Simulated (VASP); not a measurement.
GeSe2:

```
CELL_PARAMETERS angstrom
-2.96832 2.96832 4.78565
2.96832 -2.96832 4.78565
2.96832 2.96832 -4.78565
ATOMIC_POSITIONS crystal
Se 0.11296 0.12500 0.48796
Se 0.87500 0.36296 0.98796
Se 0.37500 0.88704 0.01204
Se 0.63704 0.62500 0.51204
Ge 0.00000 0.00000 0.00000
Ge 0.75000 0.25000 0.50000
```

The cell comes from a database or a generator and needn't be the stable form of this composition.

| Item | Value |
| --- | --- |
| Program | VASP 6.6.1 |
| Task | single point |
| Functional | PBE |
| Potentials or basis | VASP PAW PBE potentials, release 64 (Se, Ge_d) |
| Cutoff | 520 eV |
| k mesh | 6 × 6 × 6 |
| Occupations | fermi-dirac, width 0.05 eV |
| Spin | no spin polarisation |

On this cell: pressure 2.1 GPa; largest force 0.309 eV/Å; band gap on the k mesh 1.67 eV, indirect (least direct gap 1.81 eV).

The same run follows on a disturbed copy (atoms moved at random, drawn with an rms of 0.05 Å):

```
Se Ge
1.0
    -2.96832    2.96832    4.78565
     2.96832   -2.96832    4.78565
     2.96832    2.96832   -4.78565
Se Ge
4 2
Cartesian
  1.5012 1.4159 -1.2486
  1.3916 4.4061 1.2234
  1.5477 -1.4378 5.9779
  1.4794 1.6029 3.5223
  0.0380 0.0085 -0.0048
  -0.0352 2.9641 2.3780
```

Problem. What changes?

Solution. The energy moves by +14.5 meV/atom; pressure 2.8 GPa; largest force 0.807 eV/Å; band gap on the k mesh 1.51 eV, indirect (least direct gap 1.82 eV).

Forces in eV/Å, atoms in the order of the input:
```
Se  -0.327  0.557  0.365
Se   0.492  0.458 -0.395
Se  -0.334 -0.591 -0.435
Se   0.372 -0.512  0.379
Ge  -0.340  0.061  0.036
Ge   0.136  0.028  0.051
```

Stress tensor (GPa, compression positive):
```
 2.99  0.34 -0.17
 0.34  3.20 -0.07
-0.17 -0.07  2.16
```

A k mesh can miss the band edges.

Timing: of two timed runs behind this (PBE single point; inputs of 6 atoms), the shorter needed 1.7 min of wall time and the longer 6.5 min, on one MPI rank of AMD EPYC 9R45 (Zen 5). Launch command: `mpirun -np 1 vasp_std > vasp.out`. The hosts were shared, so the times are rough.
